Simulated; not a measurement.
Runs of the program on EuMg2Sb2. It takes space group P-3m1 (No. 164, trigonal). The conventional cell has a = 4.695 Å, b = 4.695 Å, c = 7.724 Å, α = 90.00°, β = 90.00°, γ = 120.00°. Around Eu (site symmetry -3m) lie 6 Sb at 3.34 Å. Sb (site symmetry 3m) has 4 Mg at 2.86 to 2.92 Å as nearest neighbours. Mg (site symmetry 3m) has 4 Sb at 2.86 to 2.92 Å as nearest neighbours.

| task | level | cell | k mesh | cutoff (eV) | gap on the mesh (eV) | pressure (GPa) | moment (μB) | largest force (eV/Å) |
| --- | --- | --- | --- | --- | --- | --- | --- | --- |
| phonons | PBE | as given | 6 × 6 × 4 | 420 | none | - | 7.00 | - |
| single point | PBE | atoms moved at random, drawn with an rms of 0.05 Å | 7 × 7 × 4 | 420 | none | 0.4 | 7.00 | 0.40 |
| relaxation of cell and atoms | r2SCAN | relaxed | 7 × 7 × 4 | 500 | 0.12 | 0.0 | 7.00 | - |
| single point | PBE | as given | 7 × 7 × 4 | 420 | none | 0.4 | 7.00 | (a) |

Alike in all rows: potentials or basis built-in PAW; spin collinear, ferromagnetic start; smearing fermi-dirac 0.05 eV.

Fill in the values left out.

(a) 0.13.

Caveats: spin-orbit coupling is left out, which moves the levels of the heavy elements; a cell with one magnetic atom can't hold antiferromagnetic order, which such compounds often take; without U or exact exchange the f levels are misplaced, which can close gaps and shift moments and volumes; the magnetic or orbital state may not be the lowest (some runs); odd divisions of the mesh miss points on the zone boundary, where band edges often lie, so the gap on the mesh can be too wide (some runs); the plane-wave basis is chosen anew once the cell has moved, so the energies of steps on either side of that aren't comparable (some runs); the PAW data sets come from PBE, with cores solved anew for the run's functional, which leaves a small shift of forces and pressure (some runs).

A k mesh can miss the band edges, and the runs leave out spin-orbit coupling on Eu, Sb.

A gap of «none» marks a metal or a gap under the smearing width.

Wall times: PBE single point (2 runs, 5 atoms), 22 s to 2.3 min each; r2SCAN cell relaxation (5 atoms), 2 min; PBE phonon run, 5 min. They ran on 2 threads of Arm Neoverse V1. Launch command: `dft run input.yaml --threads 2 --pin off --max-ram 5632MiB --backend cpu --events-out ev --progress --plain --runs-dir out`. Each time covers all that its run computed. The hosts were shared, and the program was a development build.
